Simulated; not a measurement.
The elements of this relaxed trial crystal are hidden behind letters.

```
lattice vectors (Å)
   3.5458    0.0000    0.0000
   0.0000    1.7460    2.5566
   0.0000   -1.7460    2.5566
fractional positions
X 0.0000 0.0002 0.0002
Z 0.0000 0.6398 0.6398
Z 0.5000 0.0822 0.0822
```

Method: DFT PBE, scalar-relativistic, plane waves, PAW. Plane waves to 420 eV, a 14×16×16 mesh through Γ for the 3-atom cell and 0.10 eV Gaussian smearing; collinear spin.

| Property | Result |
| --- | --- |
| Space group | Amm2 (No. 38) |
| Conventional cell | a = 3.546 Å, b = 3.492 Å, c = 5.113 Å |
| Volume per atom | 10.55 Å³ |
| Density | 3.09 g/cm³ |
| Formation energy | −2.00 eV/atom |
| Gap on the 14×16×16 mesh of the 3-atom cell | 0 eV (a metal) |
| Net moment per atom | 0.33 μB |

Energies are uncorrected and count from the elements' standard states at the same level.

Problem. X is a p-block element of period 3 and Z is a p-block element of period 2. Which elements are they?

Solution. X = Al, Z = O, so the formula is AlO2. Density times volume gives a mean mass of 3.09 × 10.55/1.6605 = 19.6 u per atom, and this set has 19.7 u. Al is surrounded by 5 O at 1.82–1.89 Å; O on its first site is surrounded by 3 Al at 1.84–1.89 Å; O on its second site is surrounded by 2 Al at 1.82 Å. Other sets within the hints have nearly the same mass, so mass alone doesn't settle it; this one was computed.

Another magnetic order may lie lower. A later test with randomly moved atoms came back to the same energy, though modes that don't fit the test's cell weren't probed. Another cell of AlO2 relaxed alike, in Pnma (a cell as deposited in COD), lies 125 meV/atom lower, so this cell isn't the stable form at this level.

Wall time of the runs, where recorded: PBE single point (3 runs, 3 to 6 atoms), 5.1 to 27 s each; PBE cell relaxation (3 runs, 3 to 12 atoms), 1.7 to 7.1 min each. They ran on one thread of Intel Xeon Platinum 8375C (Ice Lake). Launch command: `dft run input.yaml --threads 1 --pin off --max-ram 2560MiB --backend cpu --events-out ev --progress --plain --runs-dir out`. Each time covers all that its run computed. The hosts were shared with other jobs. The program was a development build.
